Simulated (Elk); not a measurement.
NaH under changes of volume

One of the cells (14.817 Å³/atom); the others are scaled copies at fixed shape and fractional positions:

```xyz
2
Lattice="0.0000 2.4562 2.4562 2.4562 0.0000 2.4562 2.4562 2.4562 0.0000" Properties=species:S:1:pos:R:3 pbc="T T T"
Na    0.0000    0.0000    0.0000
H     2.4562    2.4562    2.4562
```

```yaml
Program: Elk 11.2.3 (patched build)
Functional: PBE
Potentials_or_basis: APW+lo converged
rgkmax: 10
k_mesh: 9 × 9 × 9
Occupations: fermi-dirac, width 0.05 eV
Spin: no spin polarisation
```

```csv
volume (Å³/atom),energy over the lowest point (meV/atom),gap on the mesh (eV)
13.655,1.05,4.13
13.946,?,?
14.236,0.00,4.05
14.817,2.27,3.97
15.108,4.47,3.94
15.398,7.28,3.90
```

**Question.** What does the run at 13.946 Å³/atom give?

**Answer.** Energy over the lowest point 0.07 meV/atom; gap on the mesh 4.09 eV.

Worked out: A Birch-Murnaghan fit of order 3 (a polynomial in V^(-2/3)) to the other rows has its minimum at 14.11 Å³/atom with B0 = V·E''(V) = 23 GPa and B' = 3.7. It gives 0.07 meV/atom at 13.946 Å³/atom, against the run's 0.07. A straight line through the other rows of the gap, of slope -1.91 eV per unit of ln V, gives 4.09 eV, against the run's 4.09.

Energies are extrapolated to zero smearing.

Caveats: an odd mesh through Γ misses points on the zone boundary, where band edges often lie.

Cost: 6 timed runs behind this (PBE equation of state; inputs of 2 atoms) took 30 to 36 s of wall time each (median 33 s), on 4 threads of Arm Neoverse V2. Launch command: `OMP_NUM_THREADS=4 elk`. The hosts were shared with other jobs, which can slow a run.
